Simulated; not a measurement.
Crystal: Ga2O3.

```
Ga O
1.0
     2.49125    1.43832    4.47767
    -2.49125    1.43832    4.47767
     0.00000   -2.87665    4.47767
Ga O
4 6
Cartesian
  -0.1133 -0.2406 5.0799
  -0.1917 0.0868 2.0298
  -0.0264 0.1613 8.6532
  -0.1216 -0.0812 11.3591
  -0.9106 1.4238 7.9220
  -0.6266 -1.3817 7.7772
  1.9229 0.0227 7.7991
  1.2094 -1.4858 5.6112
  0.8079 1.6047 5.3905
  -1.9499 -0.1102 5.5432
```

| Quantity | Value |
| --- | --- |
| Program | unnamed code |
| Task | relaxation of cell and atoms |
| Functional | PBE |
| Dispersion | D3(BJ) |
| Potentials or basis | built-in PAW |
| Cutoff | 420 eV (not typed: the program's choice for these potentials) |
| k mesh | 7 × 7 × 7 |
| Occupations | fermi-dirac, width 0.05 eV |
| Spin | no spin polarisation |

At the start: volume 9.63 Å³/atom.

Q: How do energy, volume and symmetry change on relaxing?

A: It ends after 9 steps and the volume is 9.89 Å³/atom (+2.7 %); space group R-3c (No. 167, to 0.05 Å).

Step by step:
```tsv
step	energy change (eV)	largest force (eV/Å)	volume (Å³)
1	0.0000	6.7211	96.27
2	-2.4133	3.7192	99.87
3	-3.4846	1.1107	97.47
4	-3.6208	0.0656	98.86
5	-3.6226	0.0067	98.78
6	-3.6226	0.0008	98.78
7	-3.6380	0.0017	98.78
8	-3.6375	0.0010	98.90
9	-3.6381	0.0010	98.90
```

Final structure:
```xyz
10
Lattice="2.5160 1.4526 4.5101 -2.5161 1.4526 4.5101 0.0000 -2.9053 4.5101" Properties=species:S:1:pos:R:3 pbc="T T T"
Ga    0.0000    0.0000    4.8154
Ga    0.0000    0.0000    1.9497
Ga    0.0000    0.0000    8.7149
Ga   -0.0001    0.0000   11.5806
O    -0.9905    1.4526    7.8927
O    -0.7629   -1.5840    7.8927
O     1.7532    0.1314    7.8927
O     0.9904   -1.4526    5.6377
O     0.7628    1.5840    5.6376
O    -1.7533   -0.1315    5.6376
```

Caveat: the plane-wave basis is chosen anew once the cell has moved, so the energies of steps on either side of that aren't comparable; the pressure holds a Pulay correction of +0.9 GPa for the finite cutoff.

Cost: the PBE+D3(BJ) cell relaxation behind this (10 atoms in its input) took 4.7 min (wall time) on 4 threads of Arm Neoverse V1, with a peak memory of 0.85 GiB. Command: `dft run input.yaml --threads 4 --pin off --max-ram 11264MiB --backend cpu --events-out ev --progress --plain --runs-dir out`. The host was shared, and the program was a development build.
